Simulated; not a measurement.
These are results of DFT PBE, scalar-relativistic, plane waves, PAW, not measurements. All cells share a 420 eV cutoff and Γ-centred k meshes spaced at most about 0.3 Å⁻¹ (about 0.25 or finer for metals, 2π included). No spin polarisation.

Temperature and zero-point effects are left out.

Question: Order these relaxed structures of CaP₃ by energy, lowest first, with the energy over the lowest of them.
A.

```
CELL_PARAMETERS angstrom
3.53972 0.00000 0.00000
0.00000 3.53972 0.00000
0.00000 0.00000 12.64636
ATOMIC_POSITIONS crystal
Ca 0.00000 0.50000 0.00000
Ca 0.50000 0.00000 0.50000
P 0.00000 0.50000 0.36874
P 0.50000 0.00000 0.13126
P 0.00000 0.50000 0.63126
P 0.50000 0.00000 0.86874
P 0.00000 0.00000 0.75000
P 0.00000 0.00000 0.25000
```

B.

```
CELL_PARAMETERS angstrom
0.00000 3.34762 3.34762
3.34762 0.00000 3.34762
3.34762 3.34762 0.00000
ATOMIC_POSITIONS crystal
Ca 0.00000 0.00000 0.00000
P 0.25000 0.25000 0.25000
P 0.75000 0.75000 0.75000
P 0.50000 0.50000 0.50000
```

C.

```
CELL_PARAMETERS angstrom
3.93217 2.27024 3.77456
-3.93217 2.27024 3.77456
0.00000 -4.54048 3.77456
ATOMIC_POSITIONS crystal
Ca 0.19682 0.19682 0.19682
Ca 0.80317 0.80317 0.80317
P 0.82228 0.29223 0.82228
P 0.82228 0.82228 0.29223
P 0.29223 0.82228 0.82228
P 0.17772 0.70777 0.17772
P 0.70777 0.17772 0.17772
P 0.17772 0.17772 0.70777
```

Answer: C (0 meV/atom), A (246 meV/atom), B (721 meV/atom). Forms: C R-3m; A P4_2/mmc; B BiF3 (D0_3) type, Fm-3m. Counting P atoms around Ca (those within 1.25 times the shortest such distance or 1.15 times the sum of covalent radii; a plus sign parts nearer from farther groups): C has Ca 9; A has Ca 8+4; B has Ca 8+6. C holds P–P units of three or more atoms (shortest 2.19 Å); A holds P–P nets (shortest 2.32 Å) (bonds between like non-metal atoms; other contacts aren't counted). All come from invented guesses. The lowest form computed isn't among them: it has space group P-1 (No. 2), 20.3 Å³/atom, is reached from a Materials Project cell and lies 104 meV/atom below the best shown.

In Fm-3m an odd number of electrons in the primitive cell allows no gap without spin; a larger cell or a magnetic state could open one. Cells relaxed within their symmetry can be saddle points. Some structure types and database cells were kept out of the candidates from the start, so a known form may be missing.
